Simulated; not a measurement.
A plane-wave DFT run (scalar-relativistic PAW potentials unless the input names others): input and command.

```yaml
crystal:
  lattice:
    - [4.2982410474, 0.0, 0.0]
    - [0.0, 4.1263114055, 0.0]
    - [0.0, 0.0, 4.2982410474]
  atoms:
    - { symbol: Cu, position: [0.25, 0.25, 0.25] }
    - { symbol: Cu, position: [0.25, 0.75, 0.75] }
    - { symbol: Cu, position: [0.75, 0.75, 0.25] }
    - { symbol: Cu, position: [0.75, 0.25, 0.75] }
    - { symbol: O, position: [0.0, 0.0, 0.0] }
    - { symbol: O, position: [0.5, 0.5, 0.5] }
basis:
  ecutwfc: 420
kpoints:
  mp_grid: { grid: [8, 8, 8] }
hamiltonian:
  xc: pbe
scf:
  occupations: { method: gaussian, width: 0.05 }
  max_iter: 75
output:
  forces: true
  eigenvalues: true
  stress: true
accuracy: [1, 2]
```

```bash
dft run input.yaml --threads 1 --pin off --max-ram 2560MiB --backend cpu --events-out ev --progress --plain --runs-dir out
```

Q: What is wrong with this input?

A: The program refuses it, because of a value of the wrong type (accuracy: not typed → [1, 2]). Without that key it is accepted.

Abridged log:
```
Error: YAML parse error: error: line 26 column 11: expected string scalar
  --> <input>:26:11
   |
24 |   eigenvalues: true
25 |   stress: true
26 | accuracy: [1, 2]
   |           ^ expected string scalar
```